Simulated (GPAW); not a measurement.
# Ir (P6_3/mmc) in GPAW: equation of state with r2SCAN

Aim: the equation of state of Ir with r2SCAN.

All numbers are computed with GPAW 26.7.0; they aren't measurements. Logs are shortened: lines on timing, memory, paths and dates and some standing lists are left out, and cuts for length are marked. The log counts tension as positive stress, the text compression.

### 1 The crystal as given

The structure is hexagonal, space group P6_3/mmc (No. 194). Conventional cell: a = 2.751 Å, b = 2.751 Å, c = 4.462 Å, α = 90.00°, β = 90.00°, γ = 120.00°. Around Ir (site symmetry -6m2) lie 12 Ir at 2.74 to 2.75 Å.

This isn't the form of Ir at room conditions, which is fcc.

### 2 Equation of state, r2SCAN

File run.py:

```python
from ase import Atoms
from ase.eos import EquationOfState
from ase.io import Trajectory
from ase.units import GPa
from gpaw import GPAW, PW

atoms = Atoms(['Ir', 'Ir'],
              cell=[[2.7513778946, 0.0, 0.0],
                    [-1.3756889473, 2.3827631521, 0.0],
                    [0.0, 0.0, 4.46229]],
              scaled_positions=[[0.3333333333, 0.6666666667, 0.25],
                                [0.6666666667, 0.3333333333, 0.75]],
              pbc=True)

traj = Trajectory('eos.traj', 'w')
volumes, energies = [], []
for x in [0.94, 0.96, 0.98, 1.0, 1.02, 1.04, 1.06]:
    a = atoms.copy()
    a.set_cell(atoms.cell * x**(1 / 3), scale_atoms=True)
    calc = GPAW(mode=PW(600),
                xc='MGGA_X_R2SCAN+MGGA_C_R2SCAN',
                kpts={'size': (9, 9, 5), 'gamma': True},
                occupations={'name': 'fermi-dirac', 'width': 0.05},
                nbands=28,
                convergence={'density': 1e-05, 'energy': 1e-05},
                maxiter=150,
                txt=f'eos-{x:.2f}.txt')
    a.calc = calc
    energies.append(a.get_potential_energy(force_consistent=True))
    volumes.append(a.get_volume())
    p = -a.get_stress()[:3].mean() / GPa
    calc.write(f'eos-{x:.2f}.gpw')
    traj.write(a)
    print(f'{x:.2f} {volumes[-1]:10.4f} A^3 {energies[-1]:14.6f} eV {p:9.3f} GPa', flush=True)

v0, e0, B = EquationOfState(volumes, energies, eos='birchmurnaghan').fit()
print(f'V0 = {v0:.4f} A^3, E0 = {e0:.6f} eV, B0 = {B / GPa:.2f} GPa')
```

Potentials or basis: GPAW PAW data sets (gpaw-data 1.2.1), pw.

Run with:

```sh
$ OMP_NUM_THREADS=1 python run.py
```

What it wrote:

```text
__  _  _
 | _ |_)|_||  |
 |__||  | ||/\| - 26.7.0

Input parameters:
  mode=PW(ecut=600.0),
  convergence={'density': 1e-05, 'energy': 1e-05},
  kpts=MonkhorstPack(size=(9, 9, 5), gamma=True),
  maxiter=150,
  nbands=28,
  occupations=Occupations(name='fermi-dirac', width=0.05),
  xc=XC(name='MGGA_X_R2SCAN+MGGA_C_R2SCAN')

Diagonalizing LCAO Hamiltonian
Converting LCAO to pw mode

          Ir

        Ir

Atoms  # Å, Bohr magnetons
|   | symbol |         x |        y |        z |    initial magnetic moments |
|---|--------|-----------|----------|----------|-----------------------------|
| 0 |     Ir | -0.000000 | 1.556081 | 1.092799 | ( 0.0000,  0.0000,  0.0000) |
| 1 |     Ir |  1.347606 | 0.778041 | 3.278398 | ( 0.0000,  0.0000,  0.0000) |

Unit cell  # Å
| periodic |         x |        y |        z |  lengths |     angles |
|----------|-----------|----------|----------|----------|------------|
|      yes |  2.695212 | 0.000000 | 0.000000 | 2.695212 |  90.000000 |
|      yes | -1.347606 | 2.334122 | 0.000000 | 2.695212 |  90.000000 |
|      yes |  0.000000 | 0.000000 | 4.371197 | 4.371197 | 120.000000 |

Number of symmetries: 12
Symmetry operations  # r_c * U_cc + t_c -> r_c
|    | kind |            matrix            |
|----|------|------------------------------|
|  0 |  σ   |  1, 1, 0,  0,-1, 0,  0, 0, 1 |
|  1 |  S6  |  1, 1, 0, -1, 0, 0,  0, 0,-1 |
|  2 |  E   |  1, 0, 0,  0, 1, 0,  0, 0, 1 |
|  3 |  C2  |  1, 0, 0, -1,-1, 0,  0, 0,-1 |
|  4 |  C2  |  0, 1, 0,  1, 0, 0,  0, 0,-1 |
|  5 |  C3  |  0, 1, 0, -1,-1, 0,  0, 0, 1 |
|  6 |  S6  |  0,-1, 0,  1, 1, 0,  0, 0,-1 |
|  7 |  σ   |  0,-1, 0, -1, 0, 0,  0, 0, 1 |
|  8 |  σ   | -1, 0, 0,  1, 1, 0,  0, 0, 1 |
|  9 |  i   | -1, 0, 0,  0,-1, 0,  0, 0,-1 |
| 10 |  C3  | -1,-1, 0,  1, 0, 0,  0, 0, 1 |
| 11 |  C2  | -1,-1, 0,  0, 1, 0,  0, 0,-1 |

BZ-sampling:
  Number of BZ points: 405
  Number of IBZ points: 50

  Monkhorst-Pack size: [9, 9, 5]
  Monkhorst-Pack shift: [0, 0, 0]

K-points  # in reciprocal-cell coordinates
|     |                                coordinates |     weight |
|-----|--------------------------------------------|------------|
|   0 | (  0.00000000,   0.00000000,   0.00000000) | 0.00246914 |
|   1 | (  0.00000000,   0.00000000,   0.20000000) | 0.00493827 |
|   2 | (  0.00000000,   0.00000000,   0.40000000) | 0.00493827 |
|   3 | (  0.11111111,   0.00000000,  -0.40000000) | 0.01481481 |
|   4 | (  0.11111111,   0.00000000,  -0.20000000) | 0.01481481 |
|   5 | (  0.11111111,   0.00000000,   0.00000000) | 0.01481481 |
|   6 | (  0.11111111,   0.00000000,   0.20000000) | 0.01481481 |
|   7 | (  0.11111111,   0.00000000,   0.40000000) | 0.01481481 |
|   8 | (  0.22222222,  -0.11111111,   0.00000000) | 0.01481481 |
|   9 | (  0.22222222,  -0.11111111,   0.20000000) | 0.02962963 |
| ... |                                            |            |
|  49 | (  0.44444444,   0.44444444,   0.40000000) | 0.02962963 |

Plane wave coefficients: 942
Cutoff: 600.0 eV

Spin-components: 1 (collinear spins)
Bands:           28
Projectors:      12
Spin-degeneracy: 2
Datatype:        complex128

Parallelization:
  kpt:    1
  domain: 1
  band:   1

Density:
  Valence electrons: 30.0
  Components: 1
  Grid points: [16 16 25]
  Charge: 0.0  # |e|

Potential:
  Grid points: [16 16 25]

species:
  Ir:
    name:    Iridium
    Z:       77.0
    valence: 15
    core:    62
    charge:  0.0  # [|e|]
    compensation charges:
      type: gauss
      rc: 0.40  # [Å]
      lmax: 2
    cutoffs:
      filter: 2.40  # [Å]
      core: 2.36  # [Å]
    projectors
    | kind |    occ | energy [eV] | rcut [Å] |
    |------|--------|-------------|----------|
    |   6s |  2.000 |      -6.307 |    1.296 |
    |   5p |  6.000 |     -54.741 |    1.328 |
    |   6p |  0.000 |      -1.224 |    1.328 |
    |   5d |  7.000 |      -7.169 |    1.286 |
    |    s |        |      20.905 |    1.296 |
    |    d |        |      20.043 |    1.286 |

    Using partial waves for Ir as LCAO basis

Reference energy: -968969.698671  # eV

eigensolver:
  PPCG
  Converge bands: occupied
  niter=2

density mixing:
  MSR1-Mixer
  Pratt-step length: 0.05
  Maximum mixing coefficient: 0.75
  Old densities: 10
  SVD Regularization: 0.005
  Good broyden scale: 1.0
  Trust region scale: 1.0
  Backstep threshold: 4.0
  History deletion threshold: 6.0
  Fourier metric: weight=20.0, sigma=0.015

occupation numbers:
  Fermi-Dirac:
    width: 0.0500  # eV

poisson solver:
  ecut: 4800.0  # eV

xc functional:
  name: MGGA_X_R2SCAN+MGGA_C_R2SCAN with 2 nearest neighbor stencil

convergence criteria:
[... 6 lines left out ...]
|iter     | |      energy | eigst |  dens |
|---------|-|-------------|-------|-------|
|iter:   1| |  -53.115703 | +0.22 |       |
|iter:   2| |  -48.514917 | -1.39 | -1.49 |
|iter:   3| |  -48.534358 | -3.03 | -1.62 |
|iter:   4| |  -48.569170 | -2.63 | -1.75 |
|iter:   5| |  -48.606635 | -2.76 | -2.14 |
|iter:   6| |  -48.604673 | -3.95 | -2.21 |
|iter:   7| |  -48.601631 | -3.95 | -2.38 |
|iter:   8| |  -48.601653 | -5.31 | -3.04 |
|iter:   9| |  -48.601685c| -5.50 | -3.36 |
|iter:  10| |  -48.601686c| -7.55c| -4.60 |
|iter:  11| |  -48.601686c| -7.51c| -5.12c|

Converged in 11 steps
Energy contributions relative to reference atoms: (reference = -968969.698671)

Energy contributions:
  Kinetic:          35.131678
  Coulomb:         -31.442371
  Zero:             -0.444667
  External:          0.000000
  Xc:              -51.837584
  Entropy:          -0.017483
  Spinorbit:         0.000000
  ----------------------------
  Free energy:     -48.610428
  Extrapolated:    -48.601686

dipole moment: (0.000001, 0.000001, 0.000002)  # |e|*Ang

Fermi level: 15.377
Eigenvalues  # (at kpt = [0.000, 0.000, 0.000])
| band index |      eig [eV] | occ [0-2] |
|------------|---------------|-----------|
|          0 |       -36.557 |     2.000 |
|        ... |               |           |
|          8 |        11.147 |     2.000 |
|          9 |        11.275 |     2.000 |
|         10 |        11.275 |     2.000 |
|         11 |        11.981 |     2.000 |
|         12 |        11.981 |     2.000 |
|         13 |        12.821 |     2.000 |
|         14 |        12.821 |     2.000 |
|         15 |        14.600 |     2.000 |
|         16 |        15.728 |     0.002 |
|         17 |        15.728 |     0.002 |
|         18 |        23.270 |     0.000 |
|         19 |        30.238 |     0.000 |
|         20 |        32.414 |     0.000 |
|         21 |        33.628 |     0.000 |
|         22 |        38.375 |     0.000 |
|         23 |        38.375 |     0.000 |
|        ... |               |           |
|         27 |        42.805 |     0.000 |

No gap
No difference between direct/indirect transitions

Stress tensor  # eV/Ang^3
|         x |         y |         z |
|-----------|-----------|-----------|
| -0.098718 |  0.000000 |  0.000000 |
|  0.000000 | -0.098718 |  0.000000 |
|  0.000000 |  0.000000 | -0.099398 |

# Writing to eos-0.94.gpw (mode='')
```

Run time: 6.8 min. Hardware: 1 thread of Arm Neoverse V2, shared host; peak memory 0.91 GiB.

What came out:

```yaml
Equilibrium_volume: "14.32 Å³/atom (rough: see the caveat)"
Bulk_modulus_at_fixed_shape_and_positions: 361 GPa (rough)
```

Energy against volume, from the lowest point:
```
volume (Å³/atom)  energy (meV/atom)
          13.749              27.39
          14.042               6.20
          14.335               0.00
          14.627               7.21
          14.920              26.34
          15.212              56.04
          15.505              95.09
```

Caveat: the cell was scaled at fixed shape and fractional positions, which overstates the stiffness of a crystal with free parameters, most of all of layers and chains; the PAW data sets were made with another functional, which shifts forces and pressure a little.

### 3 For comparison

An earlier run on the cell as given: functional PBE; potentials or basis GPAW PAW data sets (gpaw-data 1.2.1); cutoff 600 eV; basis pw; k mesh 11 × 11 × 6; occupations fermi-dirac, width 0.05 eV; no spin polarisation.

- Pressure: -2.3 GPa
- Band gap on the k mesh: none (metal or under the smearing width)
